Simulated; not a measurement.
**Al2O3: an axial (c/a) deformation path**

One table from this session's results is given with a row withheld; the runs are named, their logs left out.

Method: DFT r2SCAN, scalar-relativistic, plane waves, PAW.

**The system as given**

Symmetry: R3m, No. 160, trigonal system. Conventional cell: a = 3.002 Å, b = 3.002 Å, c = 17.300 Å, α = 90.00°, β = 90.00°, γ = 120.00°. Al (site symmetry 3m) has 6 O at 1.96 to 1.98 Å as nearest neighbours. Al (site symmetry 3m) is surrounded by 5 O at 1.73 to 1.96 Å. O (site symmetry 3m) has 3 Al at 1.73 Å as nearest neighbours. Around O (site symmetry 3m) lie 4 Al at 1.92 to 1.98 Å. O (site symmetry 3m) has 4 Al at 1.96 Å as nearest neighbours.

Coordinates:

```cif
data_structure
_symmetry_space_group_name_H-M 'P 1'
_symmetry_Int_Tables_number 1
_cell_length_a 6.0215
_cell_length_b 6.0215
_cell_length_c 6.0215
_cell_angle_alpha 28.866
_cell_angle_beta 28.866
_cell_angle_gamma 28.866
_cell_volume 45.00
loop_
_atom_site_label
_atom_site_type_symbol
_atom_site_fract_x
_atom_site_fract_y
_atom_site_fract_z
_atom_site_occupancy
Al1 Al 0.80706 0.80706 0.80706 1
Al2 Al 0.30674 0.30674 0.30674 1
O1 O 0.97183 0.97183 0.97183 1
O2 O 0.41788 0.41788 0.41788 1
O3 O 0.19349 0.19349 0.19349 1
```

It goes back to an entry of the Materials Project, which need not be the stable form.

The cell is taken as given, not relaxed at this level.

**The reference cell**

The reference gives a free energy of -2794.7804 eV, pressure 0.68 GPa, largest force 0.023 eV/Å and gap on the mesh 5.09 eV. It was computed beforehand with the settings of the runs below.

The first run:

At fixed volume and fractional coordinates, lengths along (0.000, 0.000, 1.000) are scaled against those across it; ρ is that ratio over its starting value.

Contents of input.yaml:

```yaml
crystal:
  lattice:
    - [1.5843909772, 0.9147485572, 5.1745709616]
    - [-1.5843909772, 0.9147485572, 5.1745709616]
    - [0.0, -1.8294971144, 5.1745709616]
  atoms:
    - { symbol: Al, position: [0.80706128, 0.80706128, 0.80706128] }
    - { symbol: Al, position: [0.30673961, 0.30673961, 0.30673961] }
    - { symbol: O, position: [0.97182741, 0.97182741, 0.97182741] }
    - { symbol: O, position: [0.41787587, 0.41787587, 0.41787587] }
    - { symbol: O, position: [0.19349481, 0.19349481, 0.19349481] }
basis:
  ecutwfc: 500
kpoints:
  mp_grid: { grid: [12, 12, 12] }
hamiltonian:
  xc: r2scan
scf:
  occupations: { method: gaussian, width: 0.05 }
output:
  forces: true
  stress: true
  eigenvalues: true
```

Launch:

```
> dft run input.yaml --threads 1 --pin off --max-ram 2560MiB --backend cpu --events-out ev --progress --plain --runs-dir out
```

Among the steps run: ρ = 0.850; At ρ = 1.200; ρ = 0.920; At ρ = 1.100; At ρ = 0.960; At ρ = 1.050; Point ρ = 0.800.

One table of the session follows, with a row left open; its other results are not shown here.

It belongs to the step «The scan collected». The scan, with free energies counted from the undisturbed cell:

```
    ρ  ΔE (meV/atom)  pressure (GPa)  gap on the mesh (eV)
0.800          327.4             6.2                  4.00
0.850          175.9             2.2                  4.39
0.920           48.2            -0.1                  4.73
0.960           12.2            -0.1                  4.92
1.000            0.0             0.7                  5.09
1.050           16.0             2.6                  5.25
1.100              ?               ?                     ?
1.200          249.9            13.1                  4.83
```

**Question.** Estimate the row for ρ = 1.100.

Worked estimate for «ΔE (meV/atom)». A straight line through the neighbours (1.050, 16.0) and (1.200, 249.9) gives 16.0 + (249.9 − 16.0) × (1.100 − 1.050) / (1.200 − 1.050) = 94.0; a parabola fitted to 3 rows on both sides gives 63.0.

The run gave: ΔE (meV/atom): 64.3; pressure (GPa): 5.4; gap on the mesh (eV): 5.34. In «ΔE (meV/atom)» the line misses by +29.7 and the parabola by -1.3.

Time and hardware: 8 of the runs behind this (r2SCAN single point; inputs of 5 atoms) took 29 to 46 s of wall time each (median 31 s), on one thread of Arm Neoverse V2. The hosts were shared, and the program was a development build.
